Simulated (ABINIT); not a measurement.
Runs of ABINIT 10.8.3 (patched build) on AlP. The structure is cubic, space group F-43m (No. 216). Conventional cell: a = 5.451 Å, b = 5.451 Å, c = 5.451 Å, α = 90.00°, β = 90.00°, γ = 90.00°. Around P (site symmetry -43m) lie 4 Al at 2.36 Å. Around Al (site symmetry -43m) lie 4 P at 2.36 Å. 

```csv
task,level,potentials or basis,k mesh,cutoff (eV),smearing,share of exact exchange,most SCF steps,thinning of the exchange mesh (fockdownsampling),fine-grid cutoff,gap on the mesh (eV),pressure (GPa)
single point,HSE06,SPMS NC PBE v1.0,6 × 6 × 6,381,fermi-dirac 0.05 eV,0.25,60,2 × 2 × 2,-,2.40,-
band structure,r2SCAN,JTH PAW PBE v2.0,8 × 8 × 8,653,fermi-dirac 0.05 eV,-,-,-,1251.72 eV,(b),1.1
band structure,TB-mBJ,JTH PAW LDA v2.0,8 × 8 × 8,653,fermi-dirac 0.05 eV,-,-,-,1251.72 eV,2.38,-
single point,HSE06,SPMS NC PBE v1.0,6 × 6 × 6,381,fermi-dirac 0.05 eV,0.05,60,2 × 2 × 2,-,1.76,-
band structure,PBEsol,JTH PAW PBE v2.0,8 × 8 × 8,544,fermi-dirac 0.05 eV,-,-,-,1088.46 eV,1.42,(c)
single point,HSE06,SPMS NC PBE v1.0,6 × 6 × 6,381,fermi-dirac 0.05 eV,0.35,60,2 × 2 × 2,-,2.73,-
single point,HSE06,SPMS NC PBE v1.0,6 × 6 × 6,381,fixed,-,60,-,-,(a),1.3
```

Alike in all rows: no spin polarisation; cell as given.

Task: Fill in the values left out.

Result: (a) 2.30; (b) 1.92; (c) 1.2.

Caveats: Libxc's HSE differs a little from that of other programs (some runs); the potentials were made for another functional, which shifts forces and pressure (some runs); exact exchange is summed on a coarse mesh, which widens gaps by tenths of an eV (some runs); the PAW data sets were made with another functional, which shifts forces and pressure a little (some runs); the constant c of TB-mBJ comes from the pseudo density here, which moves gaps by up to 0.3 eV between sets of potentials (some runs).

A k mesh can miss the band edges.

Runs at the PBE level aren't shown here.

Wall time of the runs with 2 atoms in the input, where recorded: PBEsol band structure, 32 s on one thread; HSE06 single point (3 runs), 33 s to 2.2 min each on 4 MPI ranks; r2SCAN band structure, 2.8 min on one thread; TB-mBJ band structure, 4.5 min on one thread. They ran on Arm Neoverse V1 or Arm Neoverse V2. Launch command of the longest: `abinit run.abi > log 2>&1`. Each time covers all that its run computed. The hosts were shared with other jobs.
